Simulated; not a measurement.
Compressing ZrRu₂: a fit and a missing row

ZrRu₂, P6_3/mmc, a = 5.173 Å, c = 8.585 Å. The structure is a COD entry; whether it is the stable form wasn't checked. The program: PBE, PAW, 420 eV, Γ-centred 9×9×4 mesh on 12 atoms, Gaussian smearing 0.10 eV; no spin polarisation. Shape and atoms are relaxed at each volume; pressure is positive in compression.

```
V (Å³/atom) P (GPa)
     14.588        ?
     15.085    25.37
     15.582    15.51
     16.080     7.12
     16.577     0.00
     17.074    -6.03
     17.571   -11.15
     18.235   -16.75
```

Q: Take V0 = 16.577 Å³/atom, fit the third-order Birch–Murnaghan form to the other rows, and predict the missing pressure.

A: With the Eulerian strain f = ½[(V0/V)^(2/3) − 1] and y = P/[3f(1 + 2f)^(5/2)], the form is the line y = B0 + 1.5 B0 (B0′ − 4) f. Rows (f, y): 0.03245, 222.7; 0.02106, 221.4; 0.01025, 220.1; -0.00975, 216.6; -0.01904, 215.1; -0.03079, 212.6. Means f = 0.0006967, y = 218.08; Σ(Δf)² = 0.003004, ΣΔfΔy = 0.4804; the slope is their ratio. y = 218.0 + 159.9 f GPa, so B0 = 218.0 GPa and B0′ = 4 + 2 × (159.9)/(3 × 218.0) = 4.49. At V = 14.588, f = 0.04447, y = 225.11 and P = 37.16 GPa. The run gave 36.99 GPa, so the fit is 0.17 GPa too high, a small miss on the scale of the series.

Wall time of the runs with 12 atoms in the input, where recorded: PBE cell relaxation, 1.9 min; PBE fixed-volume relaxation (7 runs), 1.9 to 2.3 min each. They ran on 2 threads (processor not recorded). Launch command: `dft run input.yaml --threads 2 --pin off --max-ram 5120MiB --backend cpu --events-out ev --progress --plain --runs-dir out`. This isn't a like-for-like benchmark. The program was a development build.
